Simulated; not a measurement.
**RbNbO3: do energies and stresses tell the same story?**

Method: DFT r2SCAN, scalar-relativistic, plane waves, PAW.

Plane waves to 500 eV, a k mesh through Γ of 8×8×8 on the computed 5-atom cell and Gaussian smearing (0.02 eV); no spin polarisation.

Relaxed cell: Pm-3m, a = 4.040 Å, b = 4.040 Å, c = 4.040 Å, α = 90.00°, β = 90.00°, γ = 90.00°, 5 atoms in the primitive cell. Whether it is the stable form of this composition wasn't checked.

Energies at zero smearing and pressures from the stress tensor, at volumes with shape and atoms relaxed:
```csv
V (Å³/atom),E − E(first) (meV/atom),P (GPa)
12.400,0.00,13.59
12.795,-24.25,6.24
13.191,-31.74,0.01
13.587,-25.06,-5.28
13.983,-6.35,-9.75
```

**Question.** Check P = −dE/dV between neighbouring volumes, and get the bulk modulus from the pressures alone.

**Answer.** With 1 eV/Å³ = 160.2 GPa:
| middle V (Å³/atom) | −ΔE/ΔV (GPa) | mean P (GPa) |
| --- | --- | --- |
| 12.598 | 9.817 | 9.917 |
| 12.993 | 3.033 | 3.123 |
| 13.389 | -2.705 | -2.634 |
| 13.785 | -7.575 | -7.511 |

The two differ by 0.10 GPa at most. The mean of two end pressures misses the average over a step by about ΔV² P″/12, up to 0.10 GPa here; with that taken off 0.00 GPa remains. Around V = 13.191 Å³/atom, the two neighbours give B = −V ΔP/ΔV = 13.191 × 11.51 / 0.791 = 191.9 GPa, against B0 = 190.9 GPa from the Birch–Murnaghan fit of the energies.

Symmetry holds off the tilts and polar distortions that many cubic perovskites undergo.

Wall time of the runs with 5 atoms in the input, where recorded: r2SCAN single point (5 runs), 7.7 to 58 s each; r2SCAN cell relaxation, 39 s. They ran on one thread (processor not recorded). This isn't a like-for-like benchmark. The program was a development build.
